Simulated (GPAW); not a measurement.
Fe2Ge:

```
CELL_PARAMETERS angstrom
4.16363 0.00000 0.00000
-2.08182 3.60581 0.00000
0.00000 0.00000 2.62647
ATOMIC_POSITIONS crystal
Ge 0.00000 0.00000 0.00000
Fe 0.33333 0.66667 0.50000
Fe 0.66667 0.33333 0.50000
```

The cell comes from a database or a generator and needn't be the stable form of this composition.

```yaml
Program: GPAW 26.7.0
Task: relaxation of cell and atoms
Functional: PBEsol
Dispersion: D3(BJ)
Potentials_or_basis: PAW data sets generated in the run's folder for this functional
Cutoff: 600 eV
Basis: pw
k_mesh: 5 × 5 × 7
Occupations: fermi-dirac, width 0.05 eV
Spin: collinear spin, ferromagnetic start
Starting_moments: "[0.0, 3.0, 3.0] μB"
```

At the start: pressure -10.9 GPa; volume 13.14 Å³/atom.

Task: How do energy, volume and symmetry change on relaxing?

Result: Over 11 steps the energy falls by 63.8 meV/atom and the volume is 11.48 Å³/atom (-12.7 %); space group P6/mmm (No. 191, to 0.05 Å); moment 2.35 μB per cell.

The path:
| step | energy change (eV) | largest force (eV/Å) | pressure (GPa) | volume (Å³) |
| --- | --- | --- | --- | --- |
| 1 | 0.0000 | 0.0000 | -10.87 | 39.43 |
| 2 | -0.0314 | 0.0000 | -9.48 | 38.93 |
| 3 | -0.1172 | 0.0000 | 0.20 | 35.95 |
| 4 | -0.1177 | 0.0000 | 0.10 | 35.97 |
| 5 | -0.1197 | 0.0000 | -0.67 | 35.94 |
| 6 | -0.1368 | 0.0000 | -5.99 | 35.69 |
| 7 | -0.1613 | 0.0000 | -3.58 | 35.05 |
| 8 | -0.1842 | 0.0000 | 3.49 | 33.85 |
| 9 | -0.1899 | 0.0000 | 0.33 | 34.34 |
| 10 | -0.1911 | 0.0000 | 0.03 | 34.42 |
| 11 | -0.1913 | 0.0000 | 0.00 | 34.44 |

Final structure:
```xyz
3
Lattice="3.8941 0.0000 0.0000 -1.9471 3.3724 0.0000 0.0000 0.0000 2.6222" Properties=species:S:1:pos:R:3 pbc="T T T"
Ge    0.0000    0.0000    0.0000
Fe    0.0000    2.2483    1.3111
Fe    1.9471    1.1241    1.3111
```

Caveat: each step starts from the last one's moments, so a moment once lost doesn't come back; the real-space grid changes only in steps as the cell moves; pairwise dispersion overbinds metals, which lowers pressure and volume.

The PBEsol+D3(BJ) cell relaxation behind this (3 atoms in its input) needed 4.9 min of wall time on one thread of Arm Neoverse V1. The host was shared with other jobs.
